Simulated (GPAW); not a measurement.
Input of a GPAW 26.7.0 run:

run.py

```python
from ase.dft.bandgap import bandgap
from ase.io import read, write
from ase.units import Bohr, GPa
from gpaw import GPAW, PW
from gpaw.elf import elf_from_dft_calculation

atoms = read('POSCAR')

calc = GPAW(mode=PW(600),
            xc='PBE',
            kpts={'size': (9, 9, 3), 'gamma': True},
            occupations={'name': 'methfessel-paxton', 'order': 0, 'width': 0.011},
            nbands=45,
            convergence={'density': 1e-05, 'energy': 1e-05},
            maxiter=150,
            txt='gpaw.txt')
atoms.calc = calc
energy = atoms.get_potential_energy()
forces = atoms.get_forces()
stress = atoms.get_stress()
calc.write('gs.gpw')
write('result.traj', atoms)
print(f'Energy: {energy:.6f} eV')
print('Forces (eV/A):')
print(forces.round(4))
print('Stress (GPa):', (stress / GPa).round(3))
print('Fermi level:', round(calc.get_fermi_level(), 4), 'eV')
print(f'Gap: {bandgap(calc)[0]:.4f} eV, direct: {bandgap(calc, direct=True)[0]:.4f} eV')

# fields on the real-space grid
write('density.cube', atoms, data=calc.get_pseudo_density() * Bohr**3)
write('potential.cube', atoms, data=calc.get_electrostatic_potential())
write('elf.cube', atoms, data=elf_from_dft_calculation(calc).data)
```

The input POSCAR:

```
TaS2
1.0
    3.3385202152      0.0000000000      0.0000000000
   -1.6692601076      2.8912433174      0.0000000000
    0.0000000000      0.0000000000     12.5510734900
Ta S
2 4
Direct
    0.0000000000      0.0000000000      0.7500000000
    0.0000000000      0.0000000000      0.2500000000
    0.3333333333      0.6666666667      0.3734672200
    0.6666666667      0.3333333333      0.8734672200
    0.6666666667      0.3333333333      0.6265327800
    0.3333333333      0.6666666667      0.1265327800
```

Potentials or basis: GPAW PAW data sets (gpaw-data 1.2.1), pw.

Launch:

```bash
$ OMP_NUM_THREADS=1 python run.py
```

(1) Estimate the largest force.

(2) Estimate the band gap on the k mesh.

(3) What does it give for the pressure?

Answers

(1) 0.250 eV/Å.

(2) none (metal or under the smearing width).

(3) 1.6 GPa.

Caveat: this functional lacks dispersion, which binds the layers, so the pressure and a relaxed spacing across them are unreliable.

The PBE single point behind this (6 atoms in its input) needed 85 s (wall time) on one thread of Arm Neoverse V2. The host was shared with other jobs, which can slow a run.
